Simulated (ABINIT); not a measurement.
## In2Au: equation of state with PBEsol

In2Au:

```xyz
3
Lattice="0.0000 3.2510 3.2510 3.2510 0.0000 3.2510 3.2510 3.2510 0.0000" Properties=species:S:1:pos:R:3 pbc="T T T"
Au    0.0000    0.0000    0.0000
In    4.8765    4.8765    4.8765
In    1.6255    1.6255    1.6255
```

```json
{
 "Program": "ABINIT 10.8.3 (patched build)",
 "Task": "equation of state",
 "Functional": "PBEsol",
 "Potentials or basis": "JTH PAW PBE v2.0",
 "Cutoff": "599 eV",
 "k mesh": "7 × 7 × 7",
 "Occupations": "fermi-dirac, width 0.05 eV",
 "Spin": "no spin polarisation",
 "Fine-grid cutoff": "1197.3 eV"
}
```

```
Equilibrium volume                      : 23.43 Å³/atom
Bulk modulus                            : 62 GPa
Pressure derivative of the bulk modulus : 6.7 (rough: it moves with the points fitted)
```

Energy against volume, from the lowest point:
| volume (Å³/atom) | energy (meV/atom) |
| --- | --- |
| 21.532 | 36.93 |
| 21.990 | 20.09 |
| 22.448 | 8.82 |
| 22.907 | 2.39 |
| 23.365 | 0.00 |
| 23.823 | 1.08 |
| 24.281 | 5.43 |

Wall time 13 min on 1 thread of AMD EPYC 7571 (shared host), peak memory 0.19 GiB.

Caveat: pressures at fixed basis lie under the slope of the energies; the PAW data sets were made with another functional, which shifts forces and pressure a little. The run has no spin-orbit coupling, so splittings on Au are missing.
